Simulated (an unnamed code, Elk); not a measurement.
**Core levels of HgSe**

```yaml
crystal:
  lattice:
    - [0.00000, 3.03600, 3.03600]
    - [3.03600, 0.00000, 3.03600]
    - [3.03600, 3.03600, 0.00000]
  atoms:
    - { symbol: Hg, position: [0.00000, 0.00000, 0.00000] }
    - { symbol: Se, position: [0.75000, 0.75000, 0.75000] }
```

Atom numbers follow the list: Hg1, Se2.

The cell is COD entry 1538962, as deposited and not checked against the literature; nothing was relaxed.

All numbers below come from Elk 11.2.3 with local patches, DFT, PBE, all-electron APW+lo, Dirac cores, scalar-relativistic bands.

The runs use a Γ-centred 8×8×8 k mesh, Fermi–Dirac smearing of 0.0136 eV, R·Kmax = 8 on the mean sphere radius, lmax = 10, no spin polarisation; the unnamed code's LAPW agrees with Elk's plain run of this crystal in finding no gap (where the two part, Elk's levels and gaps are left out).

Levels are Kohn–Sham eigenvalues in eV below the Fermi level. Cores are solved by the Dirac equation on point nuclei, without Breit or QED terms; the bands are scalar-relativistic. These are initial-state values: measured binding energies are usually larger (except deep s levels of the heaviest atoms), while splittings and shifts carry over better.

Hg1 (sphere radius 2.46 bohr, 78.13 e inside): 1s 83046.3, 2s 14703.7, 2p1/2 14104.7, 2p3/2 12156.5, 3s 3486.5, 3p1/2 3217.3, 3p3/2 2785.7, 3d3/2 2341.2, 3d5/2 2248.8, 4s 764.14, 4p1/2 648.80, 4p3/2 544.60, 4d3/2 356.41, 4d5/2 336.99, 4f5/2 94.83, 4f7/2 90.64, 5s 114.57

**Question.** List the core levels of Se2.

**Answer.** 1s 12495.5, 2s 1600.88, 2p1/2 1435.54, 2p3/2 1393.78, 3s 207.84, 3p1/2 151.30, 3p3/2 145.43.

**Question.** What are the spin–orbit splittings of the core shells of Hg1?

**Answer.** 2p 1948.2 eV, 3p 431.6 eV, 3d 92.4 eV, 4p 104.2 eV, 4d 19.4 eV, 4f 4.2 eV.

Shifts from these values (positive: deeper below the Fermi level) under changes of the run:

| change | Hg1 1s (eV) | Hg1 5s (eV) | Se2 1s (eV) | Se2 3p3/2 (eV) |
| --- | --- | --- | --- | --- |
| volume scaled by 0.98 | +0.07 | +0.08 | +0.06 | +0.06 |
| volume scaled by 1.04 | -0.13 | -0.15 | -0.10 | -0.12 |
| functional AM05 | ? | +0.08 | ? | -0.31 |
| volume scaled by 0.96 | +0.15 | +0.17 | +0.12 | +0.13 |
| functional LDA | -66.24 | +0.16 | -21.54 | -0.38 |
| volume scaled by 1.02 | -0.07 | -0.08 | -0.05 | -0.06 |
| volume scaled by 0.94 | +0.24 | +0.27 | +0.18 | +0.21 |
| volume scaled by 1.01 | -0.04 | -0.04 | -0.03 | -0.03 |
| volume scaled by 0.99 | +0.04 | +0.04 | +0.03 | +0.03 |
| volume scaled by 1.06 | -0.20 | -0.22 | -0.15 | -0.17 |

**Question.** Give the missing entry: row "functional AM05", column "Se2 1s (eV)".

**Answer.** -19.87.

**Question.** Fill in "Hg1 1s (eV)" for the row "functional AM05".

**Answer.** -61.99.

Wall times with 2 atoms in the input: unnamed code, 40 s, on one thread. The unnamed code was a development build.
